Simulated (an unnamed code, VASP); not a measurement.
Te2Mo: VASP and the unnamed code over several settings

```xyz
12
Lattice="3.5614 0.0000 0.0000 -1.7807 3.0842 0.0000 0.0000 0.0000 38.9903" Properties=species:S:1:pos:R:3 pbc="T T T"
Te    0.0000    2.0562   12.7975
Te    0.0000    2.0562   37.1116
Te    1.7807    1.0281    5.4618
Te    1.7807    1.0281   29.7742
Te    1.7807    1.0281    1.8786
Te    1.7807    1.0281   26.1928
Te    0.0000    2.0562    9.2161
Te    0.0000    2.0562   33.5285
Mo    1.7807    1.0281   11.0084
Mo    1.7807    1.0281   35.3197
Mo    0.0000    2.0562    3.6706
Mo    0.0000    2.0562   27.9818
```

Single points on this cell with VASP 6.6.1 and the unnamed code. Each row is one pair of runs. Alike in all rows: spin: off; k mesh: 7 × 7 × 1; smearing: fermi-dirac, width 0.05 eV; VASP's potentials, cutoff: VASP PAW PBE potentials, release 64 (Te, Mo_sv), 520 eV; the unnamed code's potentials, cutoff: unnamed-code PAW, 420 eV.

```tsv
level	gap on the k mesh at the Fermi level (eV), VASP	gap on the k mesh at the Fermi level (eV), the unnamed code	least direct gap on the mesh (eV), VASP	least direct gap on the mesh (eV), the unnamed code	rms of the force components (eV/Å), VASP	rms of the force components (eV/Å), the unnamed code
PBEsol	1.09	1.09	1.29	1.28	0.051	0.064
PBEsol+U (Mo d U = 2 eV)	1.08	1.12	1.29	1.26	0.012	0.080
PBEsol+U (Mo d U = 3 eV)	1.08	1.12	1.29	1.25	0.025	0.088
PBEsol+U (Mo d U = 4 eV)	1.08	1.12	1.29	1.21	0.049	0.097
PBEsol+U (Mo d U = 5 eV)	1.08	1.11	1.29	1.15	0.075	0.107
PBEsol+U (Mo d U = 6 eV)	1.08	0.94	1.29	0.94	0.102	0.127
PBEsol+U (Mo d U = 8 eV)	1.11	1.05	1.23	1.44	0.158	0.111
```

Gap on the k mesh at the fermi level (eV): the two programs differ by at most 0.143; least direct gap on the mesh (eV): the two programs differ by at most 0.348; rms of the force components (eV/Å): the two programs differ by at most 0.0675.

Caveats: spin-orbit coupling is left out, which moves the levels of the heavy elements (some rows); the U is typed as a test and isn't derived for this compound (some rows); the PAW data sets were made with another functional, which shifts forces and pressure a little (VASP); odd divisions of the mesh miss points on the zone boundary, where band edges often lie, so the gap on the mesh can be too wide (unnamed code); the PAW data sets come from PBE, with cores solved anew for the run's functional, which leaves a small shift of forces and pressure (unnamed code).

Wall times: PBEsol single point in the unnamed code, 6.3 s on 4 threads; PBEsol+U single point in the unnamed code (6 runs), 8.2 s to 3.1 min each on 4 threads. They ran on various AMD EPYC, Arm Neoverse and Intel Xeon processors. Each time covers all that its run computed. The hosts were shared, and the unnamed code was a development build.
